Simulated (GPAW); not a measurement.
Runs of GPAW 26.7.0 on ScAs. Symmetry: Fm-3m, No. 225, cubic system. The conventional cell has a = 5.464 Å, b = 5.464 Å, c = 5.464 Å, α = 90.00°, β = 90.00°, γ = 90.00°. As (site symmetry m-3m) is surrounded by 6 Sc at 2.73 Å. Sc (site symmetry m-3m) has 6 As at 2.73 Å as nearest neighbours. 

```csv
task,level,potentials or basis,cell,smearing,optimizer,fmax,max steps,target pressure,convergence,gap on the mesh (eV),pressure (GPa),relaxed volume (Å³/atom)
relaxation of cell and atoms,revPBE+D3(BJ),"the program's PAW data sets (release 1.2.1) made for this functional, pw",relaxed to 5 GPa,fermi-dirac 0.05 eV,BFGS,0.02 eV/Å,40,5 GPa,density=1e-05 forces=0.0001,none,5.0,-
relaxation of cell and atoms,BLYP+D3(BJ),"PAW data sets generated in the run's folder for this functional, pw",relaxed,fermi-dirac 0.05 eV,BFGS,0.02 eV/Å,100,-,density=1e-05 forces=0.0001,none,0.1,19.50
single point,LDA,"the program's PAW data sets (release 1.2.1) made for this functional, pw",as given,gaussian 0.1 eV,-,-,-,-,-,none,-5.2,-
single point,RPBE,"the program's PAW data sets (release 1.2.1) made for this functional, pw",as given,gaussian 0.1 eV,-,-,-,-,-,none,(a),-
relaxation of cell and atoms,BLYP+D4,"PAW data sets generated in the run's folder for this functional, pw",relaxed,fermi-dirac 0.05 eV,FIRE,0.01 eV/Å,40,-,density=1e-05 forces=0.0001,none,0.1,20.11
```

Alike in all rows: no spin polarisation; k mesh 8 × 8 × 8; cutoff (eV) 600.

Question: Estimate the missing entries.

Answer: (a) 3.4.

Caveats: the real-space grid changes only in steps as the cell moves (some runs); pairwise dispersion overbinds metals, which lowers pressure and volume (some runs).

A k mesh can miss the band edges, and the runs leave out spin-orbit coupling on As.

A gap of «none» marks a metal or a gap under the smearing width.

Runs at the PBE level aren't shown here.

Wall time of the runs with 2 atoms in the input: LDA single point, 17 s; RPBE single point, 17 s; BLYP+D3(BJ) cell relaxation, 55 s; revPBE+D3(BJ) cell relaxation, 64 s; BLYP+D4 cell relaxation, 5.2 min. They ran on one thread of Arm Neoverse V1. This isn't a like-for-like benchmark. The hosts were shared with other jobs.
